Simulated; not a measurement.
Input of a run:

The input input.yaml:

```yaml
crystal:
  lattice:
    - [0.0, 2.3885, 2.3885]
    - [2.3885, 0.0, 2.3885]
    - [2.3885, 2.3885, 0.0]
  atoms:
    - { symbol: As, position: [0.75, 0.75, 0.75] }
    - { symbol: B, position: [0.0, 0.0, 0.0] }
kpoints:
  mp_grid: { grid: [10, 10, 10] }
  band_path:
    path:
      - [0.0, 0.0, 0.0]
      - [0.5, 0.0, 0.5]
      - [0.5, 0.25, 0.75]
      - [0.375, 0.375, 0.75]
      - [0.0, 0.0, 0.0]
      - [0.5, 0.5, 0.5]
      - [0.625, 0.25, 0.625]
      - [0.5, 0.25, 0.75]
    npoints: 8
scf:
  occupations: { method: fermi_dirac, width: 0.05 }
hamiltonian:
  xc: r2scan
  pseudopotentials: { kind: all_electron, lapw: { basis_error: 0.001 } }
output:
  forces: true
  stress: true
  eigenvalues: true
```

Potentials or basis: all-electron LAPW, scalar-relativistic.

Launch:

```bash
$ dft run input.yaml --threads 1 --pin off --max-ram 3072MiB --backend cpu --events-out ev --progress --plain --runs-dir out
```

Problem. Predict the band gap on the k mesh.

Solution. 1.37 eV, indirect (least direct gap 3.44 eV).

Problem. What does it give for the band gap along the path?

Solution. 1.38 eV, indirect (least direct gap 3.44 eV).

Levels at the corners of the path, in eV from the valence-band top:
| point | band 11 | band 12 | band 13 | band 14 | band 15 | band 16 | band 17 | band 18 |
| --- | --- | --- | --- | --- | --- | --- | --- | --- |
| Γ | -16.16 | 0.00 | 0.00 | 0.00 | 3.44 | 3.44 | 3.44 | 5.12 |
| X | -11.70 | -9.06 | -4.31 | -4.31 | 1.61 | 1.70 | 12.19 | 12.19 |
| W | -11.53 | -8.60 | -5.73 | -5.43 | 5.70 | 6.46 | 7.20 | 7.41 |
| K | -11.76 | -8.67 | -6.21 | -3.69 | 2.28 | 5.98 | 9.82 | 10.42 |
| Γ | -16.16 | 0.00 | 0.00 | 0.00 | 3.44 | 3.44 | 3.44 | 5.12 |
| L | -13.13 | -9.24 | -1.94 | -1.94 | 2.97 | 5.06 | 5.06 | 9.59 |
| U | -11.76 | -8.67 | -6.21 | -3.69 | 2.28 | 5.98 | 9.82 | 10.42 |
| W | -11.53 | -8.60 | -5.73 | -5.43 | 5.70 | 6.46 | 7.20 | 7.41 |

r2SCAN opens gaps a little over a GGA but as a rule still falls short of measured ones.

Run time: a run of the r2SCAN band structure behind this (2 atoms in its input) needed 16 s of wall time on one thread of Arm Neoverse V2, with a peak memory of 0.3 GiB. The host was shared, so the time is rough. The program was a development build.
